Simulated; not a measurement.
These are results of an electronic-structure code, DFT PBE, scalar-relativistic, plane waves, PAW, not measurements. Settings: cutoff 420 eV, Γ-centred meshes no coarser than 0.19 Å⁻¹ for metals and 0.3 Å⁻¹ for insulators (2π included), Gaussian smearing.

All energies are static (0 K, no zero-point motion). Larger cells and other orderings weren't all tried, so the list isn't exhaustive. The k mesh leaves about 4 meV/atom of noise in metals. No run is spin-polarised.

8 distinct structures were compared, and 2 of them are shown here.

Question: Which of these relaxed structures of SiNi is the lowest in energy?
A.

```
Si Ni
1.0
     4.39583    0.00000    0.00000
     0.00000    2.56779    0.00000
     0.00000    0.00000    4.06246
Si Ni
2 2
Direct
  0.75000 0.00000 0.69203
  0.25000 0.00000 0.30797
  0.75000 0.50000 0.18077
  0.25000 0.50000 0.81923
```

B.

```
Si Ni
1.0
     5.15409    0.00000    0.00000
     0.00000    3.37549    0.00000
     0.00000    0.00000    5.61971
Si Ni
4 4
Cartesian
  1.6557 2.5316 0.4725
  0.9213 0.8439 3.2824
  4.2328 2.5316 2.3374
  3.4984 0.8439 5.1472
  0.0424 0.8439 1.0592
  2.5347 2.5316 3.8691
  2.6194 0.8439 1.7506
  5.1117 2.5316 4.5605
```

Answer: B. The Pnma (No. 62) one; the other lies 196 meV/atom higher.

Run times: 13 of the runs behind this (PBE cell relaxation) took 8.6 s to 4 min of wall time each (median 56 s), on 1 to 4 threads of various Arm Neoverse and Intel Xeon processors. Launch command of the longest: `dft run input.yaml --threads 1 --pin off --max-ram 2560MiB --backend cpu --events-out ev --progress --plain --runs-dir out`. The hosts were shared with other jobs. The program was a development build.
